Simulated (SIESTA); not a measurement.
## WSeS under changes of volume

One of the cells (34.673 Å³/atom); the others are scaled copies at fixed shape and fractional positions:

```
W Se S
1.0
     3.24783    0.00000    0.00000
    -1.62392    2.81270    0.00000
     0.00000    0.00000   22.77338
W Se S
2 2 2
Direct
  0.33333 0.66667 0.45132
  0.00000 0.00000 0.15055
  0.00000 0.00000 0.37720
  0.00000 0.00000 0.52538
  0.33333 0.66667 0.21810
  0.33333 0.66667 0.08305
```

- Program: SIESTA 5.4.2
- Functional: LDA
- Potentials or basis: PseudoDojo 0.4 standard (LDA files)
- Basis: DZP (energy shift 0.003 Ry; two zetas on semicore shells)
- Grid cutoff: 800 Ry
- Energy shift: 0.003 Ry
- k mesh: 7 × 7 × 2
- Occupations: fermi-dirac, width 0.05 eV
- Spin: no spin polarisation

```tsv
volume (Å³/atom)	energy over the lowest point (meV/atom)	gap on the mesh (eV)	largest force (eV/Å)
32.593	24.70	1.58	1.827
33.286	7.86	1.52	1.377
33.980	0.00	1.47	0.960
34.673	?	?	?
35.367	7.57	1.38	0.365
36.060	21.38	1.33	0.680
36.754	40.96	1.29	0.972
```

**Question.** What does the run at 34.673 Å³/atom give?

**Answer.** Energy over the lowest point 0.18 meV/atom; gap on the mesh 1.42 eV; largest force 0.575 eV/Å.

Worked out: A Birch-Murnaghan fit of order 3 (a polynomial in V^(-2/3)) to the other rows has its minimum at 34.31 Å³/atom with B0 = V·E''(V) = 87 GPa and B' = 4.5 at fixed shape and positions, which overstates the stiffness. It gives 0.19 meV/atom at 34.673 Å³/atom, against the run's 0.18. A straight line through the other rows of the gap, of slope -2.39 eV per unit of ln V, gives 1.43 eV, against the run's 1.42.

Energies are extrapolated to zero smearing.

Caveats: short orbitals over semicore shells can move pressures by several GPa; spin-orbit coupling is left out, which moves the levels of the heavy elements; the basis of atomic orbitals isn't converged, which shifts pressures, moduli and gaps.

A mesh can miss the band edges.

Timing: 7 timed runs behind this (LDA single point; inputs of 6 atoms) took 2.3 to 2.5 min of wall time each (median 2.4 min), on one thread of Intel Xeon Platinum 8259CL (Skylake/Cascade Lake). Launch command of the longest: `siesta < WSeS.fdf > WSeS.out 2>&1`. The hosts were shared with other jobs, which can slow a run.
